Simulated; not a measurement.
Runs of the program on Gd2O3. The structure is trigonal, space group P-3m1 (No. 164). Conventional cell: a = 3.729 Å, b = 3.729 Å, c = 5.894 Å, α = 90.00°, β = 90.00°, γ = 120.00°. Around Gd (site symmetry 3m) lie 4 O at 2.24 to 2.34 Å. O (site symmetry 3m) is surrounded by 4 Gd at 2.24 to 2.34 Å. O (site symmetry -3m) has 6 Gd at 2.60 Å as nearest neighbours. The cell comes from a database or a generator and needn't be the stable form of this composition.

```tsv
task	level	cell	k mesh	cutoff (eV)	smearing	points for each segment of the path	gap on the mesh (eV)	pressure (GPa)	moment (μB)	relaxed volume (Å³/atom)	largest force (eV/Å)
band structure	PBE	as given	8 × 8 × 5	420	fermi-dirac 0.05 eV	14	2.96	2.4	14.00	-	0.01
relaxation of cell and atoms	PBEsol	relaxed	8 × 8 × 5	420	fermi-dirac 0.05 eV	-	2.98	0.0	14.00	13.85	-
phonons	PBE	as given	8 × 8 × 4	420	gaussian 0.01 eV	-	2.96	-	14.00	-	-
band structure	LDA	as given	8 × 8 × 5	420	fermi-dirac 0.05 eV	14	(b)	-8.1	14.00	-	(c)
relaxation of cell and atoms	LDA	relaxed	8 × 8 × 5	420	fermi-dirac 0.05 eV	-	2.90	0.0	14.00	13.43	-
band structure	r2SCAN	as given	8 × 8 × 5	500	fermi-dirac 0.05 eV	14	4.19	(a)	14.00	-	(d)
band structure	PBEsol	as given	8 × 8 × 5	420	fermi-dirac 0.05 eV	14	2.93	-3.6	14.00	-	0.13
```

Alike in all rows: potentials or basis built-in PAW; spin collinear, ferromagnetic start.

Problem. Estimate the missing entries.

Solution. (a) -0.1; (b) 2.80; (c) 0.24; (d) 0.03.

Caveats: spin-orbit coupling is left out, which moves the levels of the heavy elements; without U or exact exchange the f levels are misplaced, which can shift volumes; the PAW data sets come from PBE, with cores solved anew for the run's functional, which leaves a small shift of forces and pressure (some runs); odd divisions of the mesh miss points on the zone boundary, where band edges often lie, so the gap on the mesh can be too wide (some runs); the plane-wave basis is chosen anew once the cell has moved, so the energies of steps on either side of that aren't comparable (some runs); the magnetic or orbital state may not be the lowest (some runs); the k mesh misses the band edges, so the gap on the mesh is wider than the one along the path (some runs).

A k mesh can miss the band edges, and the runs leave out spin-orbit coupling on Gd.

Wall times: PBE band structure (5 atoms), 22 s; PBEsol band structure (5 atoms), 23 s; LDA band structure (5 atoms), 31 s; r2SCAN band structure (5 atoms), 58 s; PBEsol cell relaxation (5 atoms), 65 s; LDA cell relaxation (5 atoms), 75 s; PBE phonon run, 6.8 min. They ran on one thread of Intel Xeon at 2.3 GHz. Launch command: `dft run input.yaml --threads 1 --pin off --max-ram 3584MiB --backend cpu --events-out ev --progress --plain --runs-dir out`. Each time covers all that its run computed. The hosts were shared, so the times are rough. The program was a development build.
